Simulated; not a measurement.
Input file:

```yaml
crystal:
  lattice:
    - [1.5611249357, 0.9013159019, 5.7057943949]
    - [-1.5611249357, 0.9013159019, 5.7057943949]
    - [0.0, -1.8026318038, 5.7057943949]
  atoms:
    - { symbol: Cu, position: [0.0, 0.0, 0.0] }
    - { symbol: Rh, position: [0.5, 0.5, 0.5] }
    - { symbol: O, position: [0.1078726739, 0.1078726739, 0.1078726739] }
    - { symbol: O, position: [0.8921273261, 0.8921273261, 0.8921273261] }
basis:
  ecutwfc: 420
kpoints:
  mp_grid: { grid: [12, 12, 12] }
  band_path:
    path:
      - [[0.0, 0.0, 0.0], [0.5, 0.5, 0.5], [0.81669804, 0.18330196, 0.5]]
      - [[0.5, -0.18330196, 0.18330196], [0.5, 0.0, 0.0], [0.0, 0.0, 0.0], [0.34165098, -0.34165098, 0.0]]
      - [[0.65834902, 0.0, 0.34165098], [0.5, 0.0, 0.5], [0.0, 0.0, 0.0]]
    npoints: 14
hamiltonian:
  xc: pbesol
scf:
  occupations: { method: gaussian, width: 0.02 }
  n_extra_bands: 10
output:
  forces: true
  stress: true
  eigenvalues: true
  populations: true
  dos: { projected: true, de: 0.02, nscf_kmesh: { grid: [18, 18, 18] } }
  bader: true
  write_density: true
  write_potential: true
  elf: true
  volumetric_format: npy
```

Run as
```bash
dft run input.yaml --threads 1 --pin off --max-ram 2560MiB --backend cpu --events-out ev --progress --plain --runs-dir out
```

Theory: DFT PBEsol, scalar-relativistic, plane waves, PAW.

Abridged output (final results; tables in files aren't shown):

```
SCF 1 converged in 8 iterations: F = -14046.637461 eV  dr2 = 2.11e-8
SCF converged after 8 iterations
Free energy (F): -14046.637461 eV
Harris-Foulkes:  -14046.637461 eV  (|F-HF|=1.12e-8)
Internal energy: -14046.637461 eV  (E = F + TS)
E sigma→0 (E₀):  -14046.637461 eV
Fermi energy:    12.126991 eV
--- Per-component energies (eV) ---
  E_band       = -672.541958
  E_kinetic    = 1216.403848
  E_local      = -7569.698542  (includes V_loc(G=0)·N_el)
  E_nonlocal   = 850.783637
  E_hartree    = 3100.520977
  E_xc         = -450.286052
  E_vxc        = -573.690995  (∫ρ·V_xc dr)
  E_paw        = -5457.685785  (= ΣΔE_a)
  E_vpaw       = -797.396676  (= ΣTr[D̂ρ^β])
  E_aug_tail   = 0.006031  (compensation charges beyond the density's cutoff)
  E_ewald      = -5737.234554
  E_core_change = 0.552978  (= ΣΔE_core)
  E_smearing   =  0.000000  (= −TS)
--- Forces (eV/Å), atoms counted from 1 ---
  atom   1  Cu     0.00000000     0.00000000     0.00000000
  atom   2  Rh     0.00000000     0.00000000     0.00000000
  atom   3  O      0.00000000     0.00000000     0.10954843
  atom   4  O      0.00000000     0.00000000    -0.10954843
--- Stress (GPa, compression-positive) ---
       -7.303177       0.000000       0.000000
        0.000000      -7.303177       0.000000
        0.000000       0.000000      -9.151198
  P = ⅓ Tr σ = -7.9192 GPa (-79.192 kbar)
--- Band table (eV; the first three rows and the last of 189) ---
  k-point 0: bands = ["-99.7186", "-66.6797", "-57.4605", "-57.1540", "-57.1540", "-34.6109", "-34.6109", "-34.4835", "-8.1508", "-6.7592", "3.7102", "5.1378", "5.1378", "7.7506", "8.2934", "8.6993", "8.6993", "9.8407", "9.8407", "9.9700", "9.9700", "10.3254", "10.3254", "11.1704", "13.8182", "14.6045", "14.6045", "18.1635", "19.7259", "24.3923", "27.8572", "27.8572", "28.2478", "28.2478"]
  k-point 1: bands = ["-99.7185", "-66.6789", "-57.4605", "-57.1544", "-57.1541", "-34.6208", "-34.6131", "-34.4818", "-8.0904", "-6.7838", "3.8040", "5.0850", "5.1996", "7.8353", "8.0163", "8.4766", "8.6960", "9.8788", "9.8954", "9.9589", "9.9898", "10.4260", "10.5189", "11.1890", "13.9240", "14.4041", "14.5469", "18.4622", "19.8545", "24.5946", "26.3891", "27.1186", "27.4471", "28.2267"]
  k-point 2: bands = ["-99.7185", "-66.6768", "-57.4604", "-57.1555", "-57.1544", "-34.6481", "-34.6193", "-34.4772", "-7.9229", "-6.8507", "4.0679", "4.9961", "5.3669", "7.2153", "8.0633", "8.0640", "8.8697", "9.8823", "9.9553", "9.9615", "10.0651", "10.6074", "10.9128", "11.2504", "13.8871", "14.2717", "14.4043", "19.1385", "20.2311", "23.8770", "25.3564", "25.9666", "26.1781", "27.6124"]
  k-point 188: bands = ["-99.7186", "-66.6797", "-57.4605", "-57.1540", "-57.1540", "-34.6108", "-34.6108", "-34.4835", "-8.0115", "-6.9589", "4.7071", "5.2165", "5.2165", "6.0757", "8.1474", "8.1474", "8.4068", "9.9330", "9.9330", "10.1728", "10.1728", "10.7395", "10.7395", "11.6225", "14.3234", "14.3234", "14.9949", "16.4899", "20.3244", "24.7203", "27.5529", "27.5529", "27.9698", "27.9698"]
--- Löwdin populations: 4 sites ---
  site symbol q [e]
     0     Cu     18.4263
     1     Rh     16.0268
     2      O      6.6908
     3      O      6.6908
  spilling = 0.003445 (of n_electrons = 48.000000)
--- Bader charges: 4 sites ---
  site symbol charge [e]  shift [e]
     0     Cu      0.5746     0.0052
     1     Rh      1.2464     0.0041
     2      O     -0.9105     0.0005
     3      O     -0.9105     0.0005
  estimated error of the sums over rays = 3.6e-4 e
```

The calculation finished and met its thresholds.

The run took 61 s on 1 thread of Intel(R) Xeon(R) Platinum 8559C (Emerald Rapids), on a shared host, peak memory 0.79 GiB.